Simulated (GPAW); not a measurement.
Wanted: an ASE script for a GPAW 26.7.0 run.

| Property | Result |
| --- | --- |
| Task | relaxation of cell and atoms |
| Functional | OLYP |
| Potentials or basis | PAW data sets generated in the run's folder for this functional |
| Cutoff | 600 eV |
| Basis | pw |
| k mesh | 6 × 6 × 3 |
| Occupations | fermi-dirac, width 0.05 eV |
| Spin | no spin polarisation |
| Eigensolver | davidson |
| Maxiter | 150 |
| Optimizer | BFGS |
| Fmax | 0.01 eV/Å |
| Max steps | 40 |
| Convergence | density=1e-06 energy=1e-06 eigenstates=1e-10 |

The structure of GaP lies in GaP.cif:

```cif
data_GaP
_cell_length_a 3.84171888
_cell_length_b 3.84171888
_cell_length_c 6.33293273
_cell_angle_alpha 90.00000000
_cell_angle_beta 90.00000000
_cell_angle_gamma 120.00000000
_space_group_name_H-M_alt 'P6_3mc'
_space_group_name_Hall 'P 6c -2c'
_space_group_IT_number 186
loop_
_space_group_symop_operation_xyz
'x,y,z'
'x-y,x,z+1/2'
'-y,x-y,z'
'-x,-y,z+1/2'
'-x+y,-x,z'
'y,-x+y,z+1/2'
'y,x,z+1/2'
'x,x-y,z'
'x-y,-y,z+1/2'
'-y,-x,z'
'-x,-x+y,z+1/2'
'-x+y,y,z'
loop_
_atom_site_label
_atom_site_type_symbol
_atom_site_symmetry_multiplicity
_atom_site_Wyckoff_symbol
_atom_site_fract_x
_atom_site_fract_y
_atom_site_fract_z
_atom_site_occupancy
Ga1 Ga 2 b 0.3333333333 0.6666666667 0.0000544900 1
P1 P 2 b 0.3333333333 0.6666666667 0.3739455100 1
```

Measurements of this composition are mostly on another form, of space group No. 216.

These files were run (other wordings do the same):

run.py

```python
from ase.filters import FrechetCellFilter
from ase.io import read, write
from ase.optimize import BFGS
from gpaw import GPAW, PW, setup_paths

setup_paths.insert(0, '.')

atoms = read('GaP.cif')

calc = GPAW(mode=PW(600),
            xc='GGA_X_OPTX+GGA_C_LYP',
            kpts={'size': (6, 6, 3), 'gamma': True},
            occupations={'name': 'fermi-dirac', 'width': 0.05},
            nbands=18,
            convergence={'density': 1e-06, 'energy': 1e-06, 'eigenstates': 1e-10},
            eigensolver='davidson',
            maxiter=150,
            txt='gpaw.txt')
atoms.calc = calc
opt = BFGS(FrechetCellFilter(atoms), trajectory='relax.traj', logfile='-')
done = opt.run(fmax=0.01, steps=40)
calc.write('gs.gpw')
write('result.traj', atoms)
print('Converged:', done)
print('Cell:', atoms.cell.cellpar().round(4))
print('Volume:', round(atoms.get_volume(), 4))
print(atoms.get_scaled_positions().round(5))
```

Potentials or basis: PAW data sets generated in the run's folder for this functional, pw.

The run is started by

```bash
$ gpaw-setup -f GGA_X_OPTX+GGA_C_LYP Ga P
$ OMP_NUM_THREADS=1 python run.py
```

Results of the run:

```
Relaxed volume                         : 21.61 Å³/atom
Relaxed cell                           : a = 3.930 Å, b = 3.930 Å, c = 6.462 Å, α = 90.00°, β = 90.00°, γ = 120.00°
Space group after relaxing (to 0.05 Å) : P6_3mc (No. 186)
Energy gained by relaxing              : 23.1 meV/atom
Ionic steps                            : 9
Pressure after relaxing                : 0.0 GPa
Largest force after relaxing           : 0.007 eV/Å
Band gap on the k mesh                 : 1.46 eV, direct
```

Caveat: the data sets keep Ga 3d, Li 1s and Be 1s frozen, and some such compounds lay over 1.5 % in volume off other programs; the real-space grid changes only in steps as the cell moves; an odd mesh through Γ misses points on the zone boundary, where band edges often lie.

It took 100 s on 1 thread of Arm Neoverse V2, with other jobs on the host, peak memory 0.21 GiB.
